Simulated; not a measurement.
# Ionic part of the dielectric constant of AlAs at 5 GPa, mode by mode

The calculation used DFT PBE, scalar-relativistic, plane waves, PAW. Settings: 420 eV plane-wave cutoff, Γ-centred 12×12×4 mesh, fixed occupations. No spin polarisation. Phonons by linear response, acoustic sum rule imposed.

It takes space group P6_3mc (No. 186, hexagonal). The conventional cell has a = 3.954 Å, b = 3.954 Å, c = 6.505 Å, α = 90.00°, β = 90.00°, γ = 120.00°. Around Al (site symmetry 3m) lie 4 As at 2.43 Å. As (site symmetry 3m) is surrounded by 4 Al at 2.43 Å.

Other phases may be more stable at this pressure. The run warned that the force constants aren't converged on this k mesh, so the frequencies and all that is formed from them are rough.

The primitive cell has V = 88.09 Å³ and ε∞,yy = 9.023. Each polar mode adds Δε = (4.92064×10⁷/V)·S/ν² along y, with S its oscillator strength in e²/amu, ν in cm⁻¹ and V in Å³.

Q: From these modes, find each Δε and ε0,yy.
```tsv
ν (cm⁻¹)	S_yy (e²/amu)
370.6	0.4251
```

A:
| ν (cm⁻¹) | Δε |
| --- | --- |
| 370.6 | 1.73 |

The sum is 1.729, so ε0,yy = 10.75; the run's tensor has 10.75.

Q: Where do the longitudinal modes lie for a wave vector along y?

A: At 405 cm⁻¹. The Lyddane–Sachs–Teller product Π(ν_LO/ν_TO)² = 1.19 matches ε0/ε∞ = 1.19.

This wurtzite form isn't the usual stable structure of the compound at low pressure.

Cost: 1 run of about 6.7 core-minutes, on Arm Neoverse V1 (shared hosts).